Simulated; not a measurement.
**Calculated gradients around a point defect for LiF with oxygen replacing F**

Defect: oxygen replacing F, cell charge -1, 54 atoms; a supercell of LiF (rock salt type, Fm-3m) built from a COD entry, with the ions relaxed around the defect (PBE).

Space group Fm-3m (No. 225); a = 12.0840 Å.

```csv
site,Wyckoff,site symmetry,x,y,z
Li1,32f,.3m,0.3345,0.8345,0.8345
Li2,24e,4m.m,0.5000,0.0000,0.8458
Li6,48h,m.m2,0.8331,0.1669,0.0000
Li27,4a,m-3m,0.0000,0.5000,0.5000
O,4b,m-3m,0.5000,0.0000,0.0000
F29,48i,m.m2,0.6696,0.1696,0.0000
F32,32f,.3m,0.8333,0.1667,0.1667
F42,24e,4m.m,0.0000,0.5000,0.3338
```

One atom of each set is listed; the run and its k-mesh use a cell of 54 atoms with edges of 8.54, 8.54, 8.54 Å.

Method: Kohn–Sham DFT, PBE, plane waves and PAW, scalar-relativistic, 420 eV cutoff, Γ-centred 3×3×3 k-points, Fermi–Dirac smearing 0.01 eV, cell charge -1.

V_zz is the principal component of the electric field gradient with the largest magnitude, η = (V_xx − V_yy)/V_zz and C_Q = eQV_zz/h.

Moments used: Q(17O) = -25.58 mb; Q(7Li) = -40.10 mb. A dash for C_Q marks nuclei without such a moment.

(1) List the sites by distance from the defect with their parameters.

Results:

(1) The run is not spin-polarised.

```tsv
site	atoms alike	distance (Å)	V_zz (10²¹ V/m²)	η	C_Q (MHz)
O	1	0.00	0.00	–	0
Li2	6	1.86	-0.29	0.00	0.276
F29	12	2.90	0.60	0.93	–
Li1	8	3.46	0.008	0.00	-0.007
F42	6	4.03	-0.27	0.00	–
Li6	12	4.50	0.026	0.12	-0.025
F32	8	4.93	0.12	0.00	–
Li27	1	6.04	0.00	–	0
```

In the pure host every site is cubic and has no gradient, so all of these come from the defect and its images; values under about 0.05 can also be noise of the relaxation.

The impurity has 6 Li at 1.86 Å.

The defect repeats with the cell of 54 atoms, so it feels its images. Li6, F32 and Li27 lie about as near to a second image as to the first, so V_zz and η there (zeros too) aren't those beside a lone defect. The relaxation keeps the site symmetry m-3m of the start, so the impurity can't leave its site; a start off the site could end lower. A uniform background compensates the cell's charge. With these PAW files V_zz is typically within 2 to 3 % of all-electron values, but misses above 10 % occur on Li. Where η is near 1 the sign of V_zz means little.

The relaxation (4 steps) took 65 s of wall time (65 s of CPU time) and 1.1 GiB at its peak, on 1 thread of Intel Xeon 6975P-C (Granite Rapids) (x86_64; 4 cores open to the job, memory cap 3.0 GiB, no GPU), a shared host with a load of 0.4 a core.
